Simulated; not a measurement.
## GaP: from a migration barrier to a jump rate

Computed with an electronic-structure code, DFT PBE, scalar-relativistic, plane waves, PAW. Cutoff 420 eV, Γ-centred 4×4×4 k-points, Gaussian smearing of 0.05 eV. No spin polarisation.

In a supercell of 16 sites an atom of P jumps into a neighbouring P vacancy, a = 3.88 Å from site to site in the perfect crystal, in a neutral cell. The half-way point, relaxed in its symmetry, lies 1.778 eV above the relaxed vacancy. Take it as the barrier; the order of the saddle wasn't checked, and the cell is small.

Task: With an assumed attempt frequency of 10¹³ s⁻¹, how often does the jump happen, and how fast does the vacancy diffuse?

Result: Transition-state theory gives Γ = ν exp(−E/k_BT), and one such jump direction contributes Γa²/6 to the vacancy's diffusion coefficient averaged over directions:

| T (K) | E/k_BT | Γ (1/s) | Γa²/6 (cm²/s) |
| --- | --- | --- | --- |
| 300 | 68.8 | 1.3 × 10^-17 | 3.3 × 10^-33 |
| 600 | 34.4 | 1.2 × 10^-2 | 2.9 × 10^-18 |
| 1000 | 20.6 | 1.1 × 10^4 | 2.7 × 10^-12 |
| 1500 | 13.8 | 1.1 × 10^7 | 2.7 × 10^-9 |

The rate reaches one jump a second at T = E/(k_B ln 10¹³) = 689 K. The number of equivalent jumps multiplies D if they link up through the crystal; a hop between two sites alone gives no long-range diffusion, which then waits on a higher barrier. In either case the atoms' own diffusion carries the vacancy concentration and a correlation factor besides. Rows above the melting point are formal, and so are rows where E/k_BT falls under about 3, since the theory needs rare jumps.

Task: How much does an error of 0.1 eV in the barrier matter?

Result: It multiplies the rate by exp(0.1 eV/k_BT): 48 at 300 K and 3.2 at 1000 K, more than the usual doubt about ν at low temperature.

Cost: 2 runs of about 20 core-minutes in all, on Arm Neoverse V2 (shared hosts).